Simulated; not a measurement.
# ZrSiRu: computed properties

Theory: DFT PBEsol, scalar-relativistic, plane waves, PAW.

Plane waves to 420 eV, a k mesh through Γ of 6×6×10 on the computed 9-atom cell and Gaussian smearing (0.10 eV); no spin polarisation.

The structure is relaxed at this level of theory with its symmetry kept. Whether it is the stable form of this composition wasn't checked.

```yaml
crystal:
  lattice:
    - [6.63478, 0.00000, 0.00000]
    - [-3.31739, 5.74589, 0.00000]
    - [0.00000, 0.00000, 3.67945]
  atoms:
    - { symbol: Zr, position: [0.58546, 0.00000, 0.50000] }
    - { symbol: Zr, position: [0.41454, 0.41454, 0.50000] }
    - { symbol: Zr, position: [0.00000, 0.58546, 0.50000] }
    - { symbol: Si, position: [0.00000, 0.00000, 0.50000] }
    - { symbol: Si, position: [0.33333, 0.66667, 0.00000] }
    - { symbol: Si, position: [0.66667, 0.33333, 0.00000] }
    - { symbol: Ru, position: [0.24434, 0.00000, 0.00000] }
    - { symbol: Ru, position: [0.75566, 0.75566, 0.00000] }
    - { symbol: Ru, position: [0.00000, 0.24434, 0.00000] }
```

```
Space group                                                       : P-62m (No. 189)
Volume per atom                                                   : 15.59 Å³
Formation energy from the elements' standard states (uncorrected) : -0.980 eV/atom
Kohn–Sham band gap                                                : none (metal)
Density of states at the Fermi level                              : 3.97 states/eV per cell
Löwdin character within 0.5 eV of the Fermi level                 : Ru 4d 41 %, Zr 4d 39 %, Si 3p 12 %
Bulk modulus                                                      : 206 GPa
Its pressure derivative                                           : 4.2
Bader charges (e)                                                 : Zr (3 in the cell) 1.47, Si (1 in the cell) 0.16, Si (2 in the cell) -0.87, Ru (3 in the cell) -0.94
```

Time and hardware: 12 of the runs behind this (inputs of 2 to 9 atoms) took 0.85 s to 5.4 min of wall time each (median 2.1 min), on 1 to 4 threads of AMD EPYC 7571 or Intel Xeon Platinum 8259CL (Skylake/Cascade Lake), where recorded. For example: PBEsol fixed-volume relaxation (7 runs), 67 s to 3 min each on 2 threads; PBEsol cell relaxation, 3.7 min on 2 threads; PBEsol single point, 5.4 min on 2 threads. The times give a sense of scale, and aren't a controlled comparison. Some hosts were shared, and the program was a development build.
